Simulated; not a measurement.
## Bi on a Cd site in CdTe, calculated

Level of theory: PBEsol, collinear spin where a state has unpaired electrons to hold, scalar-relativistic; plane waves to 420 eV (PAW set soft_2), k-mesh 2×2×2 shifted by half a step.

The relaxed host crystal (Kohn–Sham gap 0.65 eV over the whole zone):

```xyz
2
Lattice="0.0000 3.2455 3.2455 3.2455 0.0000 3.2455 3.2455 3.2455 0.0000" Properties=species:S:1:pos:R:3 pbc="T T T"
Cd    0.0000    0.0000    0.0000
Te    1.6228    1.6228    1.6228
```

Supercell of 32 atoms, rows of the matrix [[-1,3,-1],[3,-1,-1],[-1,-1,-1]] times the cell vectors; Bi on a Cd site at (0.000, 0.000, 0.000) in fractions of the cell above. Atoms are relaxed at the host's cell; charged cells sit in a uniform background.

Problem. How does the lattice relax around the defect, and where do the electrons go?

Solution. Distances from the Bi atom (Å), by shell of the perfect crystal:

```
shell  perfect crystal  charge +1  charge 0
 4 Te             2.81       3.01      3.03
```

| charge | moment of the cell (μB) | moment on Bi (μB) | gap of the cell on the mesh (eV) | carriers |
| --- | --- | --- | --- | --- |
| +1 | 0.00 | 0.00 | 1.70 | none in the bands |
| 0 | 0.50 | 0.07 | 0.00 | in a band of the host or near its edge |

On this mesh the host's own supercell has a gap of 2.28 eV.

Problem. What do these numbers say about the valence and the carriers?

Solution. At charge 0 a carrier lies in a band of the host or at its edge (levels aligned by the semicore states), so it isn't shown to be bound to the defect (semilocal functionals spread carriers too far and can miss a bound one), and no level is taken from that state.

No formation energy is given for the neutral state, since the neutral cell holds a carrier in a band.

No transition between neighbouring charges can be given. At the conduction band bottom the charges +1 and 0 tie once band filling is counted. Lowest charge for a Fermi level at the valence band top: +1, at mid gap: +1 (among the charges +1, 0). With the Fermi level at the valence band top the state +1 costs 0.80 eV, and 1.12 eV with the Fermi level at mid gap, which lies 0.32 eV above the valence band top; atoms are taken from and to the elements' standard states.

Caveats: semilocal functionals make gaps too small, which shifts levels too; small supercell, so energies and levels can be off by tenths of an eV; the atoms kept the symmetry of the start, so a distorted state could lie lower; the program doubts the potential alignment, as is usual in cells this small.

Bismuth pushes its four Te neighbours outward, from 2.81 to 3.01 Å in the +1 state. This fits Bi(III) on a Cd(II) site: Bi has three more valence electrons than Cd, and once one is removed the other two remain as a filled 6s pair. The larger ion and the antibonding mixing of that pair with Te 5p states both favour longer bonds.

Adding an electron barely changes the shell, to 3.03 Å, and leaves a moment of only 0.07 μB on Bi. Together with the fractional cell moment, this suggests a partly polarised, spread-out carrier rather than a change to Bi(II) with a localised spin. The results therefore support donor character, but not a donor binding energy.

The cost of the +1 state rises with the Fermi level, as expected for a positive donor, so p-type conditions favour its formation. Cd-poor conditions would also lower the cost of vacating the Cd site. Whether Bi prefers this site to the Te site, where it would tend to act as an acceptor, remains open.

Cost: 6 of the runs behind this took 1.6 s to 3.6 min of wall time each (median 17 s), on 8 threads of Arm Neoverse V2. Among them: PBEsol cell relaxation (2 atoms), 3.1 s; PBEsol phonon run, 11 s; PBEsol single point (32 atoms), 22 s; PBEsol relaxation (2 runs, 32 atoms), 60 s to 3.6 min each. Launch command: `dft run input.yaml --threads 8 --pin off --max-ram 16384MiB --backend cpu --events-out ev --progress --plain --runs-dir out`. Each time covers all that its run computed. The machines were shared with other jobs. The program was a development build.
